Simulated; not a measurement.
# Pt3In: energy against volume and a worked fit

It takes space group Pm-3m (No. 221, cubic). Conventional cell: a = 3.988 Å, b = 3.988 Å, c = 3.988 Å, α = 90.00°, β = 90.00°, γ = 90.00°. Pt (site symmetry 4/mmm) has 8 Pt at 2.82 Å and 4 In at 2.82 Å as nearest neighbours. Around In (site symmetry m-3m) lie 12 Pt at 2.82 Å.

The cell was scaled at fixed shape and fractions and run with an electronic-structure code, all-electron LAPW, scalar-relativistic; PBEsol, k mesh 7 × 7 × 7 on the cell of 4 atoms, fermi-dirac occupations of 0.05 eV, no spin polarisation, no spin-orbit coupling. Energies are those that the program minimises, any entropy of the smearing included. For a metal such a mesh isn't converged to the digits shown.

| V (Å³/atom) | energy over the lowest row (meV/atom) |
| --- | --- |
| 14.9050 | 52.47 |
| 15.2222 | 23.59 |
| 15.5393 | 6.56 |
| 15.8564 | 0.00 |
| 16.1736 | ? |
| 16.4907 | 13.50 |
| 16.8078 | 31.49 |

Question: Fit the third-order Birch-Murnaghan form, give V0, B0 and B′, and predict the energy left open.

Answer: With y = (V0/V)^(2/3), E = E0 + (9 V0 B0/16) [(y - 1)³ B′ + (y - 1)² (6 - 4y)]. Least squares through the rows shown give V0 = 15.9174 Å³/atom, E0 = -0.16 meV, B0 = 228.2 GPa (1 eV/Å³ = 160.218 GPa) and B′ = 5.29, with a largest miss of 0.01 meV. At V = 16.1736 the form with these constants gives 2.68 meV; the run gave 2.68 meV an atom.

Timing: the PBEsol equation of state behind this (4 atoms in its input) took 2.6 min of wall time on 2 threads of Arm Neoverse V2. The host was shared, and the program was a development build.
